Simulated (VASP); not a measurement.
Wanted: the native input for a VASP 6.6.1 run.

```
Task                   : single point
Functional             : PBEsol
Potentials or basis    : VASP PAW PBE potentials, release 64 (In_d, Ga_d, As)
Cutoff                 : 520 eV
k mesh                 : 12 × 12 × 12
Occupations            : gaussian, width 0.1 eV
Spin                   : no spin polarisation
Dipole correction      : no
Further INCAR settings : ALGO = Fast; EDIFF = 1e-06; NBANDS = 26
```

The structure of InGaAs2 lies in POSCAR:

```
InGaAs2
1.0
    2.0764705983      1.1988508589      6.8079977494
   -2.0764705983      1.1988508589      6.8079977494
    0.0000000000     -2.3977017177      6.8079977494
In Ga As
1 1 2
Direct
    0.6243514535      0.6243514535      0.6243514535
    0.1249906134      0.1249906134      0.1249906134
    0.0052661578      0.0052661578      0.0052661578
    0.4953927753      0.4953927753      0.4953927753
```

The cell comes from a database or a generator and needn't be the stable form of this composition.

The input as run:

INCAR

```
SYSTEM = InGaAs2
PREC     = Accurate       ! precision mode
ENCUT    = 520            ! plane-wave cutoff, eV
EDIFF    = 1E-6           ! SCF threshold, eV
ISMEAR   = 0              ! smearing method
SIGMA    = 0.1            ! smearing width, eV
LREAL    = .False.        ! projectors in reciprocal space
LASPH    = .True.         ! aspherical terms in the spheres
NELM     = 100            ! most SCF steps
ALGO     = Fast           ! electronic algorithm
ISIF     = 2              ! what is computed and relaxed
LWAVE    = .False.        ! write WAVECAR
LCHARG   = .False.        ! write CHGCAR
GGA      = PS             ! functional
NBANDS   = 26             ! bands
```

KPOINTS

```
Automatic mesh
0
Gamma
  12 12 12
  0 0 0
```

Potentials or basis: VASP PAW PBE potentials, release 64 (In_d, Ga_d, As).

Run with:

```console
$ cat potpaw_PBE.64/In_d/POTCAR potpaw_PBE.64/Ga_d/POTCAR potpaw_PBE.64/As/POTCAR > POTCAR
$ mpirun -np 1 vasp_std > vasp.out
```

Results of the run:

```yaml
Pressure: 0.1 GPa
Largest_force: 0.006 eV/Å
Band_gap_on_the_k_mesh: none (metal or under the smearing width)
```

Caveat: the PAW data sets were made with another functional, which shifts forces and pressure a little.

Run time: 19 min on 1 thread of Intel(R) Xeon(R) Platinum 8559C (Emerald Rapids), with other jobs on the host, peak memory 0.78 GiB.
